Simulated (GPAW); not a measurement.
# Ti2GeC (P6_3/mmc) in GPAW: single point with PBEsol

Aim: the single point of Ti2GeC with PBEsol.

Program: GPAW 26.7.0. These are calculated values, not measurements. Logs are shortened: lines on timing, memory, paths and dates and some standing lists are left out, and cuts for length are marked. The log counts tension as positive stress, the text compression.

### Step 1. The structure

It takes space group P6_3/mmc (No. 194, hexagonal). Conventional cell: a = 3.087 Å, b = 3.087 Å, c = 12.916 Å, α = 90.00°, β = 90.00°, γ = 120.00°. Ge (site symmetry -6m2) has 6 Ti at 2.74 Å and 6 Ge at 3.09 Å as nearest neighbours. Around Ti (site symmetry 3m) lie 3 C at 2.12 Å. C (site symmetry -3m) is surrounded by 6 Ti at 2.12 Å.

The cell is a database's computed one.

### Step 2. Single point, PBEsol

run.py

```python
from ase import Atoms
from ase.dft.bandgap import bandgap
from ase.io import write
from ase.units import GPa
from gpaw import GPAW, PW, setup_paths

setup_paths.insert(0, '.')

atoms = Atoms(['Ge', 'Ge', 'Ti', 'Ti', 'Ti', 'Ti', 'C', 'C'],
              cell=[[3.0872933698, 0.0, 0.0],
                    [-1.5436466849, 2.6736744872, 0.0],
                    [0.0, 0.0, 12.91561085]],
              scaled_positions=[[0.3333333333, 0.6666666667, 0.75],
                                [0.6666666667, 0.3333333333, 0.25],
                                [0.6666666667, 0.3333333333, 0.91065908],
                                [0.3333333333, 0.6666666667, 0.08934092],
                                [0.3333333333, 0.6666666667, 0.41065908],
                                [0.6666666667, 0.3333333333, 0.58934092],
                                [0.0, 0.0, 0.0],
                                [0.0, 0.0, 0.5]],
              pbc=True)

calc = GPAW(mode=PW(600),
            xc='PBEsol',
            kpts={'size': (8, 8, 2), 'gamma': True},
            occupations={'name': 'fermi-dirac', 'width': 0.05},
            nbands=58,
            maxiter=120,
            txt='gpaw.txt')
atoms.calc = calc
energy = atoms.get_potential_energy()
forces = atoms.get_forces()
stress = atoms.get_stress()
calc.write('gs.gpw')
write('result.traj', atoms)
print(f'Energy: {energy:.6f} eV')
print('Forces (eV/A):')
print(forces.round(4))
print('Stress (GPa):', (stress / GPa).round(3))
print('Fermi level:', round(calc.get_fermi_level(), 4), 'eV')
print(f'Gap: {bandgap(calc)[0]:.4f} eV, direct: {bandgap(calc, direct=True)[0]:.4f} eV')
```

Potentials or basis: PAW data sets generated in the run's folder for this functional, pw.

Command:

```bash
> gpaw-setup -f PBEsol C Ge Ti
> OMP_NUM_THREADS=1 python run.py
```

gpaw.txt:

```text
__  _  _
 | _ |_)|_||  |
 |__||  | ||/\| - 26.7.0

Input parameters:
  mode=PW(ecut=600.0),
  kpts=MonkhorstPack(size=(8, 8, 2), gamma=True),
  maxiter=120,
  nbands=58,
  occupations=Occupations(name='fermi-dirac', width=0.05),
  xc=XC(name='PBEsol')

Diagonalizing LCAO Hamiltonian
Converting LCAO to pw mode

            Ti

         Ge

            Ti

       C
         Ti

            Ge

         Ti

       C

Atoms  # Å, Bohr magnetons
|   | symbol |         x |        y |         z |    initial magnetic moments |
|---|--------|-----------|----------|-----------|-----------------------------|
| 0 |     Ge | -0.000000 | 1.782450 |  9.686708 | ( 0.0000,  0.0000,  0.0000) |
| 1 |     Ge |  1.543647 | 0.891225 |  3.228903 | ( 0.0000,  0.0000,  0.0000) |
| 2 |     Ti |  1.543647 | 0.891225 | 11.761718 | ( 0.0000,  0.0000,  0.0000) |
| 3 |     Ti | -0.000000 | 1.782450 |  1.153893 | ( 0.0000,  0.0000,  0.0000) |
| 4 |     Ti | -0.000000 | 1.782450 |  5.303913 | ( 0.0000,  0.0000,  0.0000) |
| 5 |     Ti |  1.543647 | 0.891225 |  7.611698 | ( 0.0000,  0.0000,  0.0000) |
| 6 |      C |  0.000000 | 0.000000 |  0.000000 | ( 0.0000,  0.0000,  0.0000) |
| 7 |      C |  0.000000 | 0.000000 |  6.457805 | ( 0.0000,  0.0000,  0.0000) |

Unit cell  # Å
| periodic |         x |        y |         z |   lengths |     angles |
|----------|-----------|----------|-----------|-----------|------------|
|      yes |  3.087293 | 0.000000 |  0.000000 |  3.087293 |  90.000000 |
|      yes | -1.543647 | 2.673674 |  0.000000 |  3.087293 |  90.000000 |
|      yes |  0.000000 | 0.000000 | 12.915611 | 12.915611 | 120.000000 |

Number of symmetries: 12
Symmetry operations  # r_c * U_cc + t_c -> r_c
|    | kind |            matrix            |
|----|------|------------------------------|
|  0 |  σ   |  1, 1, 0,  0,-1, 0,  0, 0, 1 |
|  1 |  S6  |  1, 1, 0, -1, 0, 0,  0, 0,-1 |
|  2 |  E   |  1, 0, 0,  0, 1, 0,  0, 0, 1 |
|  3 |  C2  |  1, 0, 0, -1,-1, 0,  0, 0,-1 |
|  4 |  C2  |  0, 1, 0,  1, 0, 0,  0, 0,-1 |
|  5 |  C3  |  0, 1, 0, -1,-1, 0,  0, 0, 1 |
|  6 |  S6  |  0,-1, 0,  1, 1, 0,  0, 0,-1 |
|  7 |  σ   |  0,-1, 0, -1, 0, 0,  0, 0, 1 |
|  8 |  σ   | -1, 0, 0,  1, 1, 0,  0, 0, 1 |
|  9 |  i   | -1, 0, 0,  0,-1, 0,  0, 0,-1 |
| 10 |  C3  | -1,-1, 0,  1, 0, 0,  0, 0, 1 |
| 11 |  C2  | -1,-1, 0,  0, 1, 0,  0, 0,-1 |

BZ-sampling:
  Number of BZ points: 128
  Number of IBZ points: 20

  Monkhorst-Pack size: [8, 8, 2]
  Monkhorst-Pack shift: [0.0625, 0.0625, 0.25]

K-points  # in reciprocal-cell coordinates
|     |                                coordinates |     weight |
|-----|--------------------------------------------|------------|
|   0 | (  0.00000000,   0.00000000,   0.00000000) | 0.00781250 |
|   1 | (  0.00000000,   0.00000000,   0.50000000) | 0.00781250 |
|   2 | (  0.12500000,   0.00000000,   0.00000000) | 0.04687500 |
|   3 | (  0.12500000,   0.00000000,   0.50000000) | 0.04687500 |
|   4 | (  0.25000000,  -0.12500000,   0.00000000) | 0.04687500 |
|   5 | (  0.25000000,  -0.12500000,   0.50000000) | 0.04687500 |
|   6 | (  0.25000000,   0.00000000,   0.00000000) | 0.04687500 |
|   7 | (  0.25000000,   0.00000000,   0.50000000) | 0.04687500 |
|   8 | (  0.37500000,  -0.12500000,   0.00000000) | 0.09375000 |
|   9 | (  0.37500000,  -0.12500000,   0.50000000) | 0.09375000 |
| ... |                                            |            |
|  19 | (  0.50000000,   0.50000000,   0.50000000) | 0.02343750 |

Plane wave coefficients: 3580
Cutoff: 600.0 eV

Spin-components: 1 (collinear spins)
Bands:           58
Projectors:      44
Spin-degeneracy: 2
Datatype:        complex128

Parallelization:
  kpt:    1
  domain: 1
  band:   1

Density:
  Valence electrons: 64.0
  Components: 1
  Grid points: [18 18 75]
  Charge: 0.0  # |e|

Potential:
  Grid points: [18 18 75]

species:
  Ge:
    name:    Germanium
    Z:       32.0
    valence: 4
    core:    28
    charge:  0.0  # [|e|]
    compensation charges:
      type: gauss
      rc: 0.32  # [Å]
      lmax: 2
    cutoffs:
      filter: 1.77  # [Å]
      core: 3.42  # [Å]
    projectors
    | kind |    occ | energy [eV] | rcut [Å] |
    |------|--------|-------------|----------|
    |   4s |  2.000 |     -11.738 |    1.005 |
    |   4p |  2.000 |      -3.898 |    1.005 |
    |    s |        |      15.473 |    1.005 |
    |    p |        |      23.314 |    1.005 |
    |    d |        |       0.000 |    1.005 |

    Using partial waves for Ge as LCAO basis

  Ti:
    name:    Titanium
    Z:       22.0
    valence: 12
    core:    10
    charge:  0.0  # [|e|]
    compensation charges:
      type: gauss
      rc: 0.38  # [Å]
      lmax: 2
    cutoffs:
      filter: 2.23  # [Å]
      core: 1.02  # [Å]
    projectors
    | kind |    occ | energy [eV] | rcut [Å] |
    |------|--------|-------------|----------|
    |   3s |  2.000 |     -62.441 |    1.270 |
    |   4s |  2.000 |      -4.477 |    1.270 |
    |   3p |  6.000 |     -38.776 |    1.058 |
    |   4p |  0.000 |      -1.449 |    1.058 |
    |   3d |  2.000 |      -4.275 |    1.058 |
    |    d |        |      22.937 |    1.058 |

    Using partial waves for Ti as LCAO basis

  C:
    name:    Carbon
    Z:       6.0
    valence: 4
    core:    2
    charge:  0.0  # [|e|]
    compensation charges:
      type: gauss
      rc: 0.20  # [Å]
      lmax: 2
    cutoffs:
      filter: 1.14  # [Å]
      core: 1.14  # [Å]
    projectors
    | kind |    occ | energy [eV] | rcut [Å] |
    |------|--------|-------------|----------|
    |   2s |  2.000 |     -13.648 |    0.635 |
    |   2p |  2.000 |      -5.232 |    0.635 |
    |    s |        |      13.563 |    0.635 |
    |    p |        |      21.979 |    0.635 |
    |    d |        |       0.000 |    0.635 |

    Using partial waves for C as LCAO basis

Reference energy: -208948.434398  # eV

eigensolver:
  PPCG
  Converge bands: occupied
  niter=2

density mixing:
  MSR1-Mixer
  Pratt-step length: 0.05
  Maximum mixing coefficient: 0.75
  Old densities: 10
  SVD Regularization: 0.005
  Good broyden scale: 1.0
  Trust region scale: 1.0
  Backstep threshold: 4.0
  History deletion threshold: 6.0
  Fourier metric: weight=20.0, sigma=0.015

occupation numbers:
  Fermi-Dirac:
    width: 0.0500  # eV

poisson solver:
  ecut: 4800.0  # eV

xc functional:
  name: PBEsol with 2 nearest neighbor stencil

convergence criteria:
- Maximum [total energy] change in last 3 cyles: 0.0005 eV / valence electron
- Maximum integral of absolute [dens]ity change: 0.0001 electrons / valence electron
- Maximum integral of absolute [eigenst]ate change: 4e-08 eV^2 / valence electron
maximum number of iterations: 120

SCF iterations
|iter     | |      energy | eigst |  dens |
|---------|-|-------------|-------|-------|
|iter:   1| |  -71.971945 | +0.26 |       |
|iter:   2| |  -69.384244 | -1.57 | -0.98 |
|iter:   3| |  -65.112479 | -0.47 | -1.05 |
|iter:   4| |  -64.960509 | -1.71 | -1.56 |
|iter:   5| |  -65.272138 | -2.53 | -1.77 |
|iter:   6| |  -65.058908 | -2.86 | -1.58 |
|iter:   7| |  -64.911945 | -3.00 | -1.72 |
|iter:   8| |  -64.903146 | -3.78 | -2.22 |
|iter:   9| |  -64.901787c| -4.51 | -2.70 |
|iter:  10| |  -64.901629c| -5.55 | -3.20 |
|iter:  11| |  -64.901630c| -6.44 | -3.93 |
|iter:  12| |  -64.901629c| -7.11 | -4.11c|
|iter:  13| |  -64.901629c| -7.79c| -4.56c|

Converged in 13 steps
Energy contributions relative to reference atoms: (reference = -208948.434398)

Energy contributions:
  Kinetic:          64.060863
  Coulomb:         -63.737782
  Zero:              0.162255
  External:          0.000000
  Xc:              -65.365700
  Entropy:          -0.042530
  Spinorbit:         0.000000
  ----------------------------
  Free energy:     -64.922894
  Extrapolated:    -64.901629

dipole moment: (-6.135949, -10.627776, -25.669178)  # |e|*Ang

Fermi level: 9.665
Eigenvalues  # (at kpt = [0.000, 0.000, 0.000])
| band index |      eig [eV] | occ [0-2] |
|------------|---------------|-----------|
|          0 |       -46.959 |     2.000 |
|        ... |               |           |
|         21 |         4.874 |     2.000 |
|         22 |         6.294 |     2.000 |
|         23 |         7.031 |     2.000 |
|         24 |         7.031 |     2.000 |
|         25 |         7.069 |     2.000 |
|         26 |         7.069 |     2.000 |
|         27 |         7.789 |     2.000 |
|         28 |         9.648 |     1.166 |
|         29 |        10.105 |     0.000 |
|         30 |        10.125 |     0.000 |
|         31 |        10.125 |     0.000 |
|         32 |        10.183 |     0.000 |
|         33 |        10.183 |     0.000 |
|         34 |        10.850 |     0.000 |
|         35 |        10.850 |     0.000 |
|         36 |        11.103 |     0.000 |
|        ... |               |           |
|         57 |        22.747 |     0.000 |

No gap
No difference between direct/indirect transitions

Forces  # eV/Ang
|        x |        y |        z |
|----------|----------|----------|
| -0.00000 |  0.00000 | -0.00001 |  # Ge   0
| -0.00000 | -0.00000 |  0.00001 |  # Ge   1
|  0.00000 |  0.00000 |  0.10390 |  # Ti   2
|  0.00000 |  0.00000 | -0.10390 |  # Ti   3
|  0.00000 |  0.00000 |  0.10388 |  # Ti   4
| -0.00000 |  0.00000 | -0.10388 |  # Ti   5
|  0.00000 | -0.00000 |  0.00000 |  # C    6
| -0.00000 |  0.00000 |  0.00000 |  # C    7

Stress tensor  # eV/Ang^3
|        x |        y |        z |
|----------|----------|----------|
| 0.028842 | 0.000000 | 0.000000 |
| 0.000000 | 0.028842 | 0.000000 |
| 0.000000 | 0.000000 | 0.017960 |

# Writing to gs.gpw (mode='')
```

Wall time 2.4 min (1 thread of Arm Neoverse V1, shared host); peak memory 0.28 GiB.

What came out:

```
Free energy            : -64.9229 eV
Pressure               : -4.0 GPa
Largest force          : 0.104 eV/Å
Band gap on the k mesh : none (metal or under the smearing width)
```

Forces in eV/Å, atoms in the order of the input:
```
Ge   0.000  0.000  0.000
Ge   0.000  0.000  0.000
Ti   0.000  0.000  0.104
Ti   0.000  0.000 -0.104
Ti   0.000  0.000  0.104
Ti   0.000  0.000 -0.104
C    0.000  0.000  0.000
C    0.000  0.000  0.000
```

Caveat: the cutoff is short for stress and forces, so pressures can be off by a GPa or more.
